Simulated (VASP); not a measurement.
# Ti2O (P-3m1) in VASP: notebook

The runs below take Ti2O through single point, with PBE.

Everything below comes from runs of VASP 6.6.1. Logs are shortened: lines on timing, memory, paths and dates and some standing lists are left out, and cuts for length are marked.

## Step 1: Starting point

Symmetry: P-3m1, No. 164, trigonal system. The conventional cell has a = 2.919 Å, b = 2.919 Å, c = 4.713 Å, α = 90.00°, β = 90.00°, γ = 120.00°. Ti (site symmetry 3m) is surrounded by 3 O at 2.14 Å. O (site symmetry -3m) has 6 Ti at 2.14 Å as nearest neighbours.

## Step 2: Single point, PBE

File INCAR:

```
ADDGRID = F ; ALGO = Normal
EDIFF = 1E-4 ; ENCUT = 800
GGA = PE ; ISIF = 2
ISMEAR = 0 ; LASPH = T
LCHARG = F ; LREAL = Auto
LWAVE = F ; NELM = 100
PREC = Normal ; SIGMA = 0.05
```

File KPOINTS:

```
k-points
0
Gamma
  4 4 2
```

File POSCAR:

```
Ti2O
1.0
    2.9194000000      0.0000000000      0.0000000000
   -1.4597000000      2.5282745638      0.0000000000
    0.0000000000      0.0000000000      4.7130000000
Ti O
2 1
Direct
    0.3122740000      0.6520910000      0.7058380000
    0.6844540000      0.3305170000      0.2873400000
   -0.0178690000     -0.0046390000      0.0063140000
```

Potentials or basis: VASP PAW PBE potentials, release 64 (Ti_sv, O_h).

On the command line:

```
cat potpaw_PBE.64/Ti_sv/POTCAR potpaw_PBE.64/O_h/POTCAR > POTCAR
mpirun -np 1 vasp_std > vasp.out
```

OUTCAR:

```text
EDIFF = 1E-4
   ENCUT = 800
   GGA = PE
   ISIF = 2
   ISMEAR = 0
   LASPH = T
   LREAL = Auto
   NELM = 100
   PREC = Normal

 Found     20 irreducible k-points:

 Following reciprocal coordinates:
            Coordinates               Weight
  0.000000  0.000000  0.000000      1.000000
  0.250000  0.000000  0.000000      2.000000
  0.000000  0.250000  0.000000      2.000000
 -0.250000  0.250000  0.000000      2.000000
  0.500000  0.000000  0.000000      1.000000
  0.000000  0.500000  0.000000      1.000000
   k-points           NKPTS =     20   k-points in BZ     NKDIM =     20   number of bands    NBANDS=     19
   number of dos      NEDOS =    301   number of ions     NIONS =      3
   total plane-waves  NPLWV =  14400
   dimension x,y,z NGX =    20 NGY =   20 NGZ =   36
   dimension x,y,z NGXF=    40 NGYF=   40 NGZF=   72
   ions per type =               2   1
   NGX,Y,Z   is equivalent  to a cutoff of  11.39, 11.39, 12.70 a.u.
   NGXF,Y,Z  is equivalent  to a cutoff of  22.78, 22.78, 25.40 a.u.
 SYSTEM =  unknown system
   PREC   = normal    normal or accurate (medium, high low for compatibility)
   ISTART =      0    job   : 0-new  1-cont  2-samecut
   ICHARG =      2    charge: 1-file 2-atom 10-const
   ISPIN  =      1    spin polarized calculation?
   LNONCOLLINEAR =      F non collinear calculations
   LSORBIT =      F    spin-orbit coupling
   LASPH  =      T    aspherical Exc in radial PAW
   ENCUT  =  800.0 eV  58.80 Ry    7.67 a.u.   6.73  6.73 10.87*2*pi/ulx,y,z
   NELM   =    100;   NELMIN=  2; NELMDL= -5     # of ELM steps
   EDIFF  = 0.1E-03   stopping-criterion for ELM
   LREAL  =      T    real-space projection
   EDIFFG = 0.1E-02   stopping-criterion for IOM
   NSW    =      0    number of steps for IOM
   IBRION =     -1    ionic relax: 0-MD 1-quasi-New 2-CG
[... 8 lines left out ...]
   EMIN   =  10.00;   EMAX   =-10.00  energy-range for DOS
   EFERMI =   0.00;   METHOD = LEGACY
   ISMEAR =     0;   SIGMA  =   0.05  broadening in eV -4-tet -1-fermi 0-gaus
   EFERMI_NEDOS =   21; number of points for ismear=-14 and -15
   IALGO  =     38    algorithm
[... 12 lines left out ...]
   LRPA    =     F    only Hartree local field effects (RPA)
 non-spin polarized calculation
 Gauss-broadening in eV      SIGMA  =   0.05
  energy-cutoff  :      800.00
  volume of cell :       34.79
 maximum number of plane-waves:      1822
   NGX = 13   NGY = 13   NGZ = 21

 number of electron      29.9999997 magnetization

 Free energy of the ion-electron system (eV)
  ---------------------------------------------------
  ext. energy  EPLUGINS =         0.00000000
  ---------------------------------------------------
  free energy    TOTEN  =       -25.70731962 eV

  energy without entropy =      -25.70653387  energy(sigma->0) =      -25.70692675

 E-fermi :  10.4931     XC(G=0): -12.5090

 val. band max:       10.4479395758   @ k =   0.0000   0.5000   0.5000
 cond. band min:      10.5385373299   @ k =   0.5000   0.5000   0.5000
 fundamental gap:      0.0905977541
 Fermi energy:        10.4931022123

 k-point     1 :       0.0000    0.0000    0.0000
  band No.  band energies     occupation
      1     -46.5965      2.00000
      2     -46.3589      2.00000
      3     -23.3232      2.00000
      4     -22.5623      2.00000
      5     -22.5225      2.00000
      6     -22.3962      2.00000
[... 11 lines left out ...]
     18      11.3406      0.00000
     19      11.4285      0.00000

 k-point     2 :       0.2500    0.0000    0.0000
  band No.  band energies     occupation
      1     -46.5227      2.00000
      2     -46.3519      2.00000
      3     -23.1694      2.00000
      4     -22.8854      2.00000
      5     -22.6299      2.00000
      6     -22.6185      2.00000
[... 11 lines left out ...]
     18      12.1118      0.00000
     19      12.3877      0.00000

 k-point     3 :       0.0000    0.2500    0.0000
  band No.  band energies     occupation
      1     -46.5275      2.00000
      2     -46.3467      2.00000
      3     -23.1781      2.00000
      4     -22.8710      2.00000
      5     -22.6424      2.00000
      6     -22.6293      2.00000
[... 11 lines left out ...]
     18      12.2469      0.00000
     19      12.4530      0.00000

 k-point     4 :      -0.2500    0.2500    0.0000
  band No.  band energies     occupation
      1     -46.5293      2.00000
      2     -46.3449      2.00000
      3     -23.1824      2.00000
      4     -22.8682      2.00000
      5     -22.6428      2.00000
      6     -22.6386      2.00000
[... 11 lines left out ...]
     18      12.2562      0.00000
     19      12.4629      0.00000

 k-point     5 :       0.5000    0.0000    0.0000
  band No.  band energies     occupation
      1     -46.4157      2.00000
      2     -46.3772      2.00000
      3     -23.1950      2.00000
      4     -23.0740      2.00000
      5     -22.7195      2.00000
      6     -22.6140      2.00000
[... 11 lines left out ...]
     18      13.3761      0.00000
     19      13.5896      0.00000

 k-point     6 :       0.0000    0.5000    0.0000
  band No.  band energies     occupation
      1     -46.4427      2.00000
      2     -46.3498      2.00000
      3     -23.1737      2.00000
      4     -23.1074      2.00000
      5     -22.7376      2.00000
      6     -22.6683      2.00000
[... 11 lines left out ...]
     18      13.4467      0.00000
     19      13.6531      0.00000

 [... further k-points ...]
[... 5 lines left out ...]
  --------------------------------------------------------------------------------------
  -------------------------------------------------------------------------------------
  Total        1.7191974      1.2825415      4.8477038      0.2369614      0.1487273     -0.0344657
  in kB       79.1810122     59.0699687    223.2705160     10.9137245      6.8499288     -1.5873836
  external PRESSURE =     120.5071656 kB  Pullay stress =       0.0000000 kB

 VOLUME and BASIS-vectors are now :
 -----------------------------------------------------------------------------
  energy-cutoff  :      800.00
  volume of cell :       34.79
      direct lattice vectors                 reciprocal lattice vectors
     2.919400000  0.000000000  0.000000000     0.342536138  0.197763331  0.000000000
    -1.459700000  2.528274564  0.000000000     0.000000000  0.395526662  0.000000000
     0.000000000  0.000000000  4.713000000     0.000000000  0.000000000  0.212179079

 POSITION                                       TOTAL-FORCE (eV/Angst)
 -----------------------------------------------------------------------------------
     -0.04020      1.64867      3.32661         0.042833      0.214171      3.185430
      1.51574      0.83564      1.35423        -0.413229     -0.094867     -2.602622
      1.41430      2.51655      0.02976         0.370396     -0.119304     -0.582808
 -----------------------------------------------------------------------------------
    total drift:                                0.037318      0.030819      0.006358

  FREE ENERGIE OF THE ION-ELECTRON SYSTEM (eV)
  ---------------------------------------------------
  free  energy   TOTEN  =       -25.7073196213 eV

  energy  without entropy=      -25.7065338743  energy(sigma->0) =      -25.70692675
```

Run time: 8.6 s. Hardware: 1 thread of Intel Xeon 6975P-C (Granite Rapids), shared host; peak memory 0.15 GiB.

These settings aren't checked as converged: the numbers below hold their error.

Results:

```
Free energy            : -25.7073 eV
Largest force          : 3.193 eV/Å
Band gap on the k mesh : none (metal or under the smearing width)
```

Caveat: the k mesh is coarse (spacing up to 0.67 Å⁻¹), so the values aren't converged; the cutoff is under 1.25 times the usual one of these potentials, so pressure, stress and relaxed cells hold a basis-set (Pulay) error; semilocal functionals often make such compounds metallic where correlation or magnetic order opens a gap, which also shifts bond lengths.

## Step 3: Single point, PBE

File INCAR:

```
ADDGRID = F ; ALGO = Normal
EDIFF = 1E-6 ; ENCUT = 900
GGA = PE ; ISIF = 2
ISMEAR = 0 ; LASPH = T
LCHARG = F ; LREAL = F
LWAVE = F ; NELM = 100
PREC = Accurate ; SIGMA = 0.05
```

KPOINTS is that of step 2.

File POSCAR:

```
Ti2O
1.0
    2.9194000000      0.0000000000      0.0000000000
   -1.4597000000      2.5282745638      0.0000000000
    0.0000000000      0.0000000000      4.7130000000
Ti O
2 1
Direct
    0.3333333333      0.6666666667      0.7212600000
    0.6666666667      0.3333333333      0.2787400000
    0.0000000000      0.0000000000      0.0000000000
```

Potentials or basis: VASP PAW PBE potentials, release 64 (Ti_sv, O_h).

On the command line:

```
cat potpaw_PBE.64/Ti_sv/POTCAR potpaw_PBE.64/O_h/POTCAR > POTCAR
mpirun -np 1 vasp_std > vasp.out
```

OUTCAR:

```text
EDIFF = 1E-6
   ENCUT = 900
   GGA = PE
   ISIF = 2
   ISMEAR = 0
   LASPH = T
   LREAL = F
   NELM = 100
   PREC = Accurate

 Found      8 irreducible k-points:

 Following reciprocal coordinates:
            Coordinates               Weight
  0.000000  0.000000  0.000000      1.000000
  0.250000  0.000000  0.000000      6.000000
  0.500000  0.000000  0.000000      3.000000
  0.250000  0.250000  0.000000      6.000000
  0.000000  0.000000  0.500000      1.000000
  0.250000  0.000000  0.500000      6.000000
   k-points           NKPTS =      8   k-points in BZ     NKDIM =      8   number of bands    NBANDS=     19
   number of dos      NEDOS =    301   number of ions     NIONS =      3
   total plane-waves  NPLWV =  43200
   dimension x,y,z NGX =    30 NGY =   30 NGZ =   48
   dimension x,y,z NGXF=    60 NGYF=   60 NGZF=   96
   ions per type =               2   1
   NGX,Y,Z   is equivalent  to a cutoff of  17.08, 17.08, 16.93 a.u.
   NGXF,Y,Z  is equivalent  to a cutoff of  34.17, 34.17, 33.86 a.u.
 SYSTEM =  unknown system
   PREC   = accura    normal or accurate (medium, high low for compatibility)
   ISTART =      0    job   : 0-new  1-cont  2-samecut
   ICHARG =      2    charge: 1-file 2-atom 10-const
   ISPIN  =      1    spin polarized calculation?
   LNONCOLLINEAR =      F non collinear calculations
   LSORBIT =      F    spin-orbit coupling
   LASPH  =      T    aspherical Exc in radial PAW
   ENCUT  =  900.0 eV  66.15 Ry    8.13 a.u.   7.14  7.14 11.53*2*pi/ulx,y,z
   NELM   =    100;   NELMIN=  2; NELMDL= -5     # of ELM steps
   EDIFF  = 0.1E-05   stopping-criterion for ELM
[... 12 lines left out ...]
   EMIN   =  10.00;   EMAX   =-10.00  energy-range for DOS
   EFERMI =   0.00;   METHOD = LEGACY
   ISMEAR =     0;   SIGMA  =   0.05  broadening in eV -4-tet -1-fermi 0-gaus
   EFERMI_NEDOS =   21; number of points for ismear=-14 and -15
   IALGO  =     38    algorithm
[... 12 lines left out ...]
   LRPA    =     F    only Hartree local field effects (RPA)
 non-spin polarized calculation
 Gauss-broadening in eV      SIGMA  =   0.05
  energy-cutoff  :      900.00
  volume of cell :       34.79
 maximum number of plane-waves:      2156
 NGX is ok and might be reduce to    30
   NGX = 15   NGY = 15   NGZ = 23

 number of electron      29.9999999 magnetization

 Free energy of the ion-electron system (eV)
  ---------------------------------------------------
  ext. energy  EPLUGINS =         0.00000000
  ---------------------------------------------------
  free energy    TOTEN  =       -25.96509409 eV

  energy without entropy =      -25.96202725  energy(sigma->0) =      -25.96356067

 E-fermi :  10.2557     XC(G=0): -12.5253

 val. band max:       10.2333098633   @ k =   0.5000   0.0000   0.5000
 cond. band min:      10.7332963984   @ k =   0.0000   0.0000   0.5000
 fundamental gap:      0.4999865350
 Fermi energy:        10.2556541667

 k-point     1 :       0.0000    0.0000    0.0000
  band No.  band energies     occupation
      1     -46.5393      2.00000
      2     -46.3591      2.00000
      3     -23.2505      2.00000
      4     -22.4960      2.00000
      5     -22.4960      2.00000
      6     -22.3710      2.00000
[... 11 lines left out ...]
     18      11.5710      0.00000
     19      11.5710      0.00000

 k-point     2 :       0.2500    0.0000    0.0000
  band No.  band energies     occupation
      1     -46.4754      2.00000
      2     -46.3413      2.00000
      3     -23.0831      2.00000
      4     -22.8103      2.00000
      5     -22.6487      2.00000
      6     -22.5871      2.00000
[... 11 lines left out ...]
     18      12.3176      0.00000
     19      12.4160      0.00000

 k-point     3 :       0.5000    0.0000    0.0000
  band No.  band energies     occupation
      1     -46.3961      2.00000
      2     -46.3379      2.00000
      3     -23.1113      2.00000
      4     -22.9893      2.00000
      5     -22.7182      2.00000
      6     -22.6694      2.00000
[... 11 lines left out ...]
     18      13.6105      0.00000
     19      13.7298      0.00000

 k-point     4 :       0.2500    0.2500    0.0000
  band No.  band energies     occupation
      1     -46.3969      2.00000
      2     -46.3373      2.00000
      3     -23.0015      2.00000
      4     -22.9031      2.00000
      5     -22.8729      2.00000
      6     -22.6330      2.00000
[... 11 lines left out ...]
     18      12.5884      0.00000
     19      12.8670      0.00000

 k-point     5 :       0.0000    0.0000    0.5000
  band No.  band energies     occupation
      1     -46.5065      2.00000
      2     -46.3929      2.00000
      3     -22.9510      2.00000
      4     -22.6928      2.00000
      5     -22.4820      2.00000
      6     -22.4820      2.00000
[... 11 lines left out ...]
     18      12.6028      0.00000
     19      12.6028      0.00000

 k-point     6 :       0.2500    0.0000    0.5000
  band No.  band energies     occupation
      1     -46.4511      2.00000
      2     -46.3660      2.00000
      3     -22.9610      2.00000
      4     -22.9259      2.00000
      5     -22.5794      2.00000
      6     -22.5525      2.00000
[... 11 lines left out ...]
     18      12.3079      0.00000
     19      12.3525      0.00000

 [... further k-points ...]
[... 5 lines left out ...]
  --------------------------------------------------------------------------------------
  -------------------------------------------------------------------------------------
  Total        1.9201490      1.9201490      3.8116989      0.0000000     -0.0000000      0.0000000
  in kB       88.4362326     88.4362326    175.5552791      0.0000000     -0.0000000      0.0000000
  external PRESSURE =     117.4759147 kB  Pullay stress =       0.0000000 kB

 VOLUME and BASIS-vectors are now :
 -----------------------------------------------------------------------------
  energy-cutoff  :      900.00
  volume of cell :       34.79
      direct lattice vectors                 reciprocal lattice vectors
     2.919400000  0.000000000  0.000000000     0.342536138  0.197763331  0.000000000
    -1.459700000  2.528274564  0.000000000     0.000000000  0.395526662  0.000000000
     0.000000000  0.000000000  4.713000000     0.000000000  0.000000000  0.212179079

 POSITION                                       TOTAL-FORCE (eV/Angst)
 -----------------------------------------------------------------------------------
     -0.00000      1.68552      3.39930        -0.000000      0.000000      1.140039
      1.45970      0.84276      1.31370         0.000000     -0.000000     -1.140039
      0.00000      0.00000      0.00000        -0.000000      0.000000      0.000000
 -----------------------------------------------------------------------------------
    total drift:                               -0.000000      0.000000     -0.000000

  FREE ENERGIE OF THE ION-ELECTRON SYSTEM (eV)
  ---------------------------------------------------
  free  energy   TOTEN  =       -25.9650940886 eV

  energy  without entropy=      -25.9620272458  energy(sigma->0) =      -25.96356067
```

OSZICAR:

```text
N       E                     dE             d eps       ncg     rms          rms(c)
DAV:   1     0.422059205521E+03    0.42206E+03   -0.22351E+04   304   0.293E+03
DAV:   2     0.427886396969E+02   -0.37927E+03   -0.37073E+03   310   0.653E+02
DAV:   3    -0.264317029512E+02   -0.69220E+02   -0.67351E+02   559   0.191E+02
DAV:   4    -0.299008833296E+02   -0.34692E+01   -0.34544E+01   392   0.511E+01
DAV:   5    -0.300671015105E+02   -0.16622E+00   -0.16608E+00   503   0.884E+00    0.177E+01
DAV:   6    -0.261377898302E+02    0.39293E+01   -0.23979E+01   407   0.505E+01    0.622E+00
DAV:   7    -0.259650232049E+02    0.17277E+00   -0.23711E+00   451   0.121E+01    0.312E+00
DAV:   8    -0.259575994924E+02    0.74237E-02   -0.17493E-01   426   0.447E+00    0.117E+00
DAV:   9    -0.259637186419E+02   -0.61191E-02   -0.45655E-02   449   0.230E+00    0.369E-01
DAV:  10    -0.259651096372E+02   -0.13910E-02   -0.64333E-03   421   0.736E-01    0.860E-02
DAV:  11    -0.259651238049E+02   -0.14168E-04   -0.90729E-04   446   0.463E-01    0.501E-02
DAV:  12    -0.259650989279E+02    0.24877E-04   -0.19898E-04   413   0.177E-01    0.140E-02
DAV:  13    -0.259650947027E+02    0.42252E-05   -0.12918E-05   458   0.502E-02    0.541E-03
DAV:  14    -0.259650940886E+02    0.61415E-06   -0.21880E-06   306   0.169E-02
   1 F= -.25965094E+02 E0= -.25963561E+02  d E =-.306684E-02
```

stdout:

```text
POSCAR found type information on POSCAR TiO
 POSCAR found :  2 types and       3 ions
 scaLAPACK will be used
 LDA part: xc-table for (Slater+PW92), standard interpolation
 POSCAR, INCAR and KPOINTS ok, starting setup
 FFT: planning ... GRIDC
 FFT: planning ... GRID_SOFT
 FFT: planning ... GRID
 WAVECAR not read
 entering main loop
```

Run time: 8.1 s. Hardware: 1 thread of Intel Xeon 6975P-C (Granite Rapids), shared host; peak memory 0.19 GiB.

These settings aren't checked as converged: the numbers below hold their error.

What came out:

| Quantity | Value |
| --- | --- |
| Free energy | -25.9651 eV |
| Pressure | 11.7 GPa |
| Largest force | 1.140 eV/Å |
| Band gap on the k mesh | none (metal or under the smearing width) |

Caveat: the k mesh is coarse (spacing up to 0.67 Å⁻¹), so the values aren't converged; the cutoff is under 1.25 times the usual one of these potentials, so pressure, stress and relaxed cells hold a basis-set (Pulay) error; semilocal functionals often make such compounds metallic where correlation or magnetic order opens a gap, which also shifts bond lengths; forces of over 1 eV/Å show positions far from the minimum, so gaps and moduli don't describe the material at rest.

## Step 4: Single point, PBE

INCAR is that of step 3.

KPOINTS is that of step 3.

File POSCAR:

```
Ti2O
1.0
    2.9194000000      0.0000000000      0.0000000000
   -1.4597000000      2.5282745638      0.0000000000
    0.0000000000      0.0000000000      4.7130000000
Ti O
2 1
Direct
    0.3122740000      0.6520910000      0.7058380000
    0.6844540000      0.3305170000      0.2873400000
   -0.0178690000     -0.0046390000      0.0063140000
```

On the command line:

```
cat potpaw_PBE.64/Ti_sv/POTCAR potpaw_PBE.64/O_h/POTCAR > POTCAR
mpirun -np 1 vasp_std > vasp.out
```

Run time: 18 s. Hardware: 1 thread of Intel Xeon 6975P-C (Granite Rapids), shared host; peak memory 0.2 GiB.

These settings aren't checked as converged: the numbers below hold their error.

Results:

| Property | Result |
| --- | --- |
| Free energy | -25.7055 eV |
| Pressure | 13.3 GPa |
| Largest force | 3.199 eV/Å |
| Band gap on the k mesh | none (metal or under the smearing width) |

Caveat: the k mesh is coarse (spacing up to 0.67 Å⁻¹), so the values aren't converged; the cutoff is under 1.25 times the usual one of these potentials, so pressure, stress and relaxed cells hold a basis-set (Pulay) error; semilocal functionals often make such compounds metallic where correlation or magnetic order opens a gap, which also shifts bond lengths.

## Step 5: The reference run

An earlier run on the cell as given: functional PBE; potentials or basis VASP PAW PBE potentials, release 64 (Ti_sv, O); cutoff 520 eV; k mesh 10 × 10 × 6; occupations fermi-dirac, width 0.05 eV; no spin polarisation.

* Pressure: 12.1 GPa
* Largest force: 1.061 eV/Å
* Band gap on the k mesh: none (metal or under the smearing width)
